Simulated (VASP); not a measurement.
The system is CaMn2P2.

```xyz
5
Lattice="3.7946 0.0000 0.0000 -1.8973 3.2862 0.0000 0.0000 0.0000 6.7817" Properties=species:S:1:pos:R:3 pbc="T T T"
Mn    1.8973    1.0954    2.5998
Mn    0.0000    2.1908    4.1820
Ca    0.0000    0.0000    0.0000
P     0.0000    2.1908    1.9124
P     1.8973    1.0954    4.8693
```

The cell is a database's computed one.

Program: VASP 6.6.1. Alike in all runs: task single point; level PBEsol; potentials or basis VASP PAW PBE potentials, release 64 (Mn_pv, Ca_sv, P); cell as given; k mesh 6 × 6 × 3; cutoff (eV) 520; smearing fermi-dirac 0.05 eV.

Question: Order these runs on this cell by their pressure, lowest first.
A. spin collinear, antiferromagnetic start
B. spin off
C. spin collinear, ferromagnetic start

Answer: B (-9.3 GPa), C (-4.9 GPa), A (-0.7 GPa).

Caveats: the PAW data sets were made with another functional, which shifts forces and pressure a little.

Time and hardware: 3 timed runs behind this (PBEsol single point; inputs of 5 atoms) took 35 to 82 s of wall time each, on one MPI rank of AMD EPYC 7R13 (Zen 3). Launch command: `mpirun -np 1 vasp_std > vasp.out`. The hosts were shared with other jobs, which can slow a run.
